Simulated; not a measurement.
## Band table of ZrPt

```
Zr Pt
1.0
     3.36011    0.00000    0.00000
     0.00000    3.36011    0.00000
     0.00000    0.00000    3.36011
Zr Pt
1 1
Cartesian
  1.6801 1.6801 1.6801
  0.0000 0.0000 0.0000
```

Atoms are numbered in the order listed.

The cell is the one relaxed in the Materials Project (mp-11554), not relaxed further here; entries there can be hypothetical.

Spin–orbit coupling is left out, though it moves levels of the heavy atoms by tenths of an eV or more.

Method: DFT, PBE, all-electron LAPW, scalar-relativistic.

Settings: a Γ-centred 10×10×10 k mesh, Fermi–Dirac smearing of 0.05 eV, basis error target 1 meV/atom, no spin polarisation.

Path points, in fractions of the reciprocal vectors: Γ (0.000, 0.000, 0.000), X (0.000, 0.500, 0.000), M (0.500, 0.500, 0.000), R (0.500, 0.500, 0.500). Levels in eV from the Fermi level; bands 29 to 40, counted from the lowest band of the run. The gap is zero.

```
# k(1/Å) point b29 b30 b31 b32 b33 b34 b35 b36 b37 b38 b39 b40
0.000 Γ -8.07 -5.42 -5.42 -3.11 -3.11 -3.11 0.80 0.80 3.75 3.75 3.75 6.82
0.067 - -8.05 -5.41 -5.40 -3.12 -3.12 -3.11 0.78 0.81 3.65 3.65 3.74 6.72
0.134 - -7.97 -5.38 -5.35 -3.12 -3.12 -3.09 0.71 0.83 3.41 3.41 3.70 6.43
0.200 - -7.85 -5.33 -5.27 -3.14 -3.14 -3.07 0.61 0.86 3.08 3.08 3.64 6.03
0.267 - -7.69 -5.26 -5.16 -3.15 -3.15 -3.04 0.46 0.89 2.72 2.72 3.56 5.57
0.334 - -7.48 -5.18 -5.03 -3.17 -3.17 -3.00 0.29 0.91 2.36 2.36 3.46 5.11
0.401 - -7.24 -5.08 -4.88 -3.19 -3.19 -2.95 0.09 0.87 2.01 2.01 3.36 4.70
0.467 - -6.96 -4.98 -4.72 -3.21 -3.21 -2.90 -0.12 0.76 1.68 1.68 3.24 4.38
0.534 - -6.66 -4.86 -4.56 -3.23 -3.23 -2.85 -0.33 0.55 1.39 1.39 3.13 4.21
0.601 - -6.34 -4.74 -4.39 -3.25 -3.25 -2.80 -0.55 0.24 1.13 1.13 3.02 4.17
0.668 - -6.02 -4.62 -4.23 -3.26 -3.26 -2.75 -0.75 -0.13 0.92 0.92 2.92 4.23
0.735 - -5.73 -4.51 -4.08 -3.27 -3.27 -2.71 -0.93 -0.51 0.75 0.75 2.84 4.35
0.801 - -5.48 -4.42 -3.94 -3.28 -3.28 -2.68 -1.07 -0.85 0.62 0.62 2.78 4.48
0.868 - -5.31 -4.36 -3.84 -3.28 -3.28 -2.66 -1.16 -1.10 0.55 0.55 2.74 4.58
0.935 X -5.26 -4.34 -3.81 -3.28 -3.28 -2.66 -1.19 -1.19 0.52 0.52 2.72 4.61
1.002 - -5.25 -4.33 -3.87 -3.29 -3.21 -2.69 -1.20 -1.15 0.55 0.57 2.74 4.61
1.069 - -5.24 -4.32 -4.01 -3.33 -3.06 -2.78 -1.24 -1.03 0.63 0.71 2.78 4.61
1.135 - -5.24 -4.27 -4.18 -3.40 -2.92 -2.85 -1.29 -0.85 0.75 0.92 2.84 4.62
1.202 - -5.26 -4.36 -4.18 -3.48 -3.08 -2.60 -1.34 -0.62 0.88 1.19 2.92 4.61
1.269 - -5.31 -4.54 -4.03 -3.57 -3.26 -2.32 -1.39 -0.35 1.01 1.49 3.02 4.60
1.336 - -5.39 -4.71 -3.83 -3.67 -3.43 -2.00 -1.43 -0.06 1.11 1.82 3.12 4.58
1.402 - -5.48 -4.87 -3.78 -3.60 -3.58 -1.65 -1.46 0.24 1.18 2.15 3.22 4.54
1.469 - -5.58 -5.01 -3.88 -3.75 -3.29 -1.48 -1.28 0.53 1.19 2.48 3.32 4.49
1.536 - -5.67 -5.13 -3.97 -3.88 -2.97 -1.49 -0.90 0.81 1.15 2.79 3.42 4.42
1.603 - -5.76 -5.24 -4.05 -4.00 -2.63 -1.49 -0.52 1.04 1.06 3.07 3.50 4.34
1.670 - -5.83 -5.32 -4.11 -4.09 -2.30 -1.48 -0.17 0.87 1.25 3.31 3.56 4.26
1.736 - -5.88 -5.38 -4.16 -4.15 -2.03 -1.44 0.14 0.68 1.37 3.50 3.61 4.19
1.803 - -5.91 -5.41 -4.19 -4.19 -1.86 -1.38 0.36 0.51 1.42 3.61 3.64 4.14
1.870 M -5.92 -5.43 -4.20 -4.20 -1.80 -1.34 0.44 0.44 1.43 3.65 3.65 4.12
1.964 - -5.90 -5.40 -4.19 -4.17 -1.90 -1.43 0.37 0.49 1.41 3.56 3.65 4.16
2.059 - -5.85 -5.33 -4.15 -4.07 -2.15 -1.70 0.21 0.62 1.32 3.29 3.64 4.25
2.153 - -5.79 -5.20 -4.09 -3.91 -2.50 -2.11 0.06 0.74 1.15 2.92 3.63 4.43
2.248 - -5.76 -5.04 -4.01 -3.71 -2.89 -2.57 -0.05 0.84 0.94 2.50 3.63 4.67
2.342 - -5.80 -4.87 -3.91 -3.47 -3.29 -3.00 -0.09 0.73 0.88 2.10 3.62 4.98
2.437 - -5.95 -4.75 -3.80 -3.69 -3.29 -3.24 -0.03 0.57 0.90 1.77 3.61 5.31
2.531 - -6.23 -4.74 -4.06 -3.68 -3.39 -3.04 0.15 0.50 0.89 1.58 3.62 5.66
2.626 - -6.59 -4.83 -4.40 -3.56 -3.37 -2.92 0.31 0.68 0.87 1.57 3.63 5.97
2.720 - -6.97 -4.95 -4.70 -3.44 -3.30 -2.88 0.38 0.85 1.16 1.75 3.65 6.25
2.814 - -7.34 -5.09 -4.95 -3.33 -3.23 -2.90 0.47 0.83 1.77 2.10 3.67 6.47
2.909 - -7.65 -5.22 -5.15 -3.24 -3.17 -2.97 0.59 0.82 2.44 2.57 3.70 6.63
3.003 - -7.88 -5.33 -5.30 -3.17 -3.14 -3.04 0.69 0.81 3.08 3.10 3.72 6.74
3.098 - -8.02 -5.39 -5.39 -3.13 -3.12 -3.09 0.77 0.80 3.55 3.56 3.74 6.80
3.192 Γ -8.07 -5.42 -5.42 -3.11 -3.11 -3.11 0.80 0.80 3.75 3.75 3.75 6.82
3.308 - -8.00 -5.38 -5.38 -3.13 -3.13 -3.08 0.78 0.78 3.38 3.65 3.65 6.92
3.424 - -7.78 -5.26 -5.26 -3.19 -3.19 -3.00 0.73 0.73 2.58 3.38 3.38 7.18
3.539 - -7.44 -5.08 -5.08 -3.27 -3.27 -2.92 0.69 0.69 1.77 3.02 3.02 7.47
3.655 - -7.00 -4.84 -4.84 -3.40 -3.40 -2.95 0.68 0.68 1.22 2.62 2.62 7.51
3.771 - -6.48 -4.56 -4.56 -3.54 -3.54 -3.17 0.71 0.71 1.11 2.23 2.23 7.43
3.886 - -5.91 -4.26 -4.26 -3.70 -3.70 -3.56 0.75 0.75 1.44 1.91 1.91 7.26
4.002 - -5.32 -3.97 -3.96 -3.96 -3.84 -3.84 0.67 0.67 1.83 1.83 2.09 6.99
4.118 - -4.73 -4.30 -3.96 -3.96 -3.68 -3.68 0.38 0.38 2.04 2.04 2.93 6.56
4.233 - -4.52 -4.13 -4.05 -4.05 -3.42 -3.42 -0.02 -0.02 2.43 2.43 3.86 5.91
4.349 - -4.57 -4.10 -4.10 -3.60 -3.18 -3.18 -0.44 -0.44 2.91 2.91 4.51 5.37
4.465 - -4.49 -4.12 -4.12 -3.13 -2.95 -2.95 -0.86 -0.86 3.40 3.40 3.79 6.09
4.580 - -4.33 -4.11 -4.11 -2.75 -2.72 -2.72 -1.26 -1.26 2.88 3.84 3.84 7.06
4.696 - -4.17 -4.11 -4.11 -2.50 -2.50 -2.48 -1.59 -1.59 2.21 4.15 4.15 7.98
4.812 R -4.10 -4.10 -4.10 -2.38 -2.38 -2.38 -1.75 -1.75 1.96 4.26 4.26 8.53
4.906 - -4.14 -4.11 -4.10 -2.52 -2.51 -2.33 -1.70 -1.59 2.13 4.15 4.22 8.23
5.000 - -4.25 -4.15 -4.10 -2.79 -2.79 -2.18 -1.62 -1.29 2.60 3.85 4.11 7.69
5.095 - -4.38 -4.21 -4.09 -3.09 -3.05 -2.00 -1.56 -0.97 3.29 3.43 3.92 7.18
5.189 - -4.51 -4.31 -4.08 -3.35 -3.30 -1.83 -1.52 -0.65 2.93 3.71 4.15 6.61
5.284 - -4.61 -4.45 -4.05 -3.53 -3.53 -1.71 -1.49 -0.35 2.40 3.50 5.11 5.91
5.378 - -4.67 -4.61 -4.01 -3.72 -3.61 -1.66 -1.46 -0.09 1.86 3.34 5.19 5.87
5.473 - -4.77 -4.69 -3.96 -3.89 -3.63 -1.71 -1.43 0.13 1.33 3.23 4.45 5.50
5.567 - -4.90 -4.67 -4.02 -3.88 -3.58 -1.85 -1.41 0.29 0.81 3.16 3.71 5.18
5.662 - -5.01 -4.59 -4.13 -3.79 -3.47 -2.06 -1.38 0.31 0.40 2.98 3.10 4.92
5.756 - -5.10 -4.47 -4.21 -3.67 -3.30 -2.32 -1.35 -0.15 0.47 2.28 3.03 4.75
5.850 - -5.17 -4.31 -4.27 -3.54 -3.10 -2.60 -1.31 -0.55 0.50 1.63 2.93 4.66
5.945 - -5.22 -4.31 -4.12 -3.42 -2.89 -2.89 -1.26 -0.88 0.52 1.07 2.83 4.63
6.039 - -5.25 -4.33 -3.92 -3.32 -3.15 -2.72 -1.21 -1.11 0.52 0.67 2.75 4.61
6.134 X -5.26 -4.34 -3.81 -3.28 -3.28 -2.66 -1.19 -1.19 0.52 0.52 2.72 4.61
7.456 R -4.10 -4.10 -4.10 -2.38 -2.38 -2.38 -1.75 -1.75 1.96 4.26 4.26 8.53
7.523 - -4.12 -4.11 -4.11 -2.54 -2.35 -2.35 -1.75 -1.65 2.04 4.19 4.26 8.43
7.590 - -4.16 -4.12 -4.12 -2.88 -2.27 -2.27 -1.75 -1.49 2.29 3.98 4.26 8.16
7.656 - -4.24 -4.14 -4.14 -3.26 -2.14 -2.14 -1.75 -1.37 2.67 3.69 4.25 7.79
7.723 - -4.34 -4.16 -4.16 -3.66 -1.96 -1.96 -1.76 -1.30 3.15 3.36 4.24 7.36
7.790 - -4.47 -4.18 -4.18 -4.05 -1.76 -1.74 -1.74 -1.26 3.02 3.71 4.22 6.91
7.857 - -4.61 -4.41 -4.20 -4.20 -1.77 -1.50 -1.50 -1.25 2.70 4.21 4.30 6.44
7.924 - -4.75 -4.75 -4.21 -4.21 -1.78 -1.25 -1.23 -1.23 2.41 4.19 4.91 5.97
7.990 - -5.05 -4.90 -4.21 -4.21 -1.78 -1.26 -0.93 -0.93 2.15 4.18 5.51 5.51
8.057 - -5.31 -5.04 -4.22 -4.22 -1.79 -1.28 -0.63 -0.63 1.93 4.16 5.06 5.06
8.124 - -5.53 -5.17 -4.21 -4.21 -1.79 -1.30 -0.33 -0.33 1.75 4.15 4.64 4.64
8.191 - -5.70 -5.28 -4.21 -4.21 -1.80 -1.32 -0.04 -0.04 1.61 4.14 4.26 4.26
8.257 - -5.82 -5.36 -4.21 -4.21 -1.80 -1.33 0.20 0.20 1.51 3.94 3.94 4.13
8.324 - -5.90 -5.41 -4.20 -4.20 -1.80 -1.34 0.38 0.38 1.45 3.73 3.73 4.13
8.391 M -5.92 -5.43 -4.20 -4.20 -1.80 -1.34 0.44 0.44 1.43 3.65 3.65 4.12
```

Time and hardware: the run behind this (2 atoms in its input) took 38 s on one thread of Arm Neoverse V2. The command was `dft run input.yaml --threads 1 --pin off --max-ram 2048MiB --backend cpu --events-out ev --progress --plain --runs-dir out`. The host was shared, and the program was a development build.
